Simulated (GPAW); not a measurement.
Runs of GPAW 26.7.0 on Ag. It takes space group Fm-3m (No. 225, cubic). Conventional cell: a = 4.085 Å, b = 4.085 Å, c = 4.085 Å, α = 90.00°, β = 90.00°, γ = 90.00°. Around Ag (site symmetry m-3m) lie 12 Ag at 2.89 Å. 

```csv
task,level,spin,cell,band path,band points,optimizer,fmax,max steps,gap on the mesh (eV),pressure (GPa),relaxed volume (Å³/atom)
band structure,PBEsol,off,as given,"GXWKGLUWLK,UX",80,-,-,-,-,-2.9,-
relaxation of cell and atoms,PBEsol+D4,off,relaxed,-,-,BFGS,0.02 eV/Å,60,none,0.0,16.21
relaxation of cell and atoms,PBEsol+D3(BJ),off,relaxed,-,-,BFGS,0.02 eV/Å,60,none,0.0,15.91
relaxation of cell and atoms,PBEsol,off,relaxed,-,-,BFGS,0.02 eV/Å,60,none,0.1,(b)
relaxation of cell and atoms,PBEsol+D3(BJ)+ATM,off,relaxed,-,-,BFGS,0.02 eV/Å,60,none,0.0,(a)
band structure,PBEsol,"SOC, no magnetisation",as given,"GXWKGLUWLK,UX",80,-,-,-,-,-2.9,-
relaxation of cell and atoms,PBEsol+D3,off,relaxed,-,-,BFGS,0.02 eV/Å,60,none,0.0,16.03
```

Alike in all rows: potentials or basis PAW data sets generated in the run's folder for this functional, pw; k mesh 11 × 11 × 11; cutoff (eV) 600; smearing fermi-dirac 0.05 eV.

Q: Estimate the missing entries.

A: (a) 16.07; (b) 16.60.

Caveats: the real-space grid changes only in steps as the cell moves (some runs); pairwise dispersion overbinds metals, which lowers pressure and volume (some runs); spin-orbit coupling was added after a scalar SCF, so levels and gaps hold it while energy, forces, pressure and moments don't (some runs); this program's spin-orbit splittings come out too wide for heavy elements (some runs).

A k mesh can miss the band edges, and rows without SOC leave out spin-orbit coupling on Ag.

A gap of «none» marks a metal or a gap under the smearing width.

Time and hardware: 7 timed runs behind this took 24 to 43 s of wall time each (median 34 s), on one thread of Arm Neoverse V2 or Intel Xeon Platinum 8488C (Sapphire Rapids). For example: PBEsol band structure (2 runs), 24 to 25 s each; PBEsol cell relaxation, 32 s; PBEsol+D3 cell relaxation, 34 s; PBEsol+D3(BJ) cell relaxation, 34 s; PBEsol+D4 cell relaxation, 43 s. This isn't a like-for-like benchmark. The hosts were shared with other jobs.
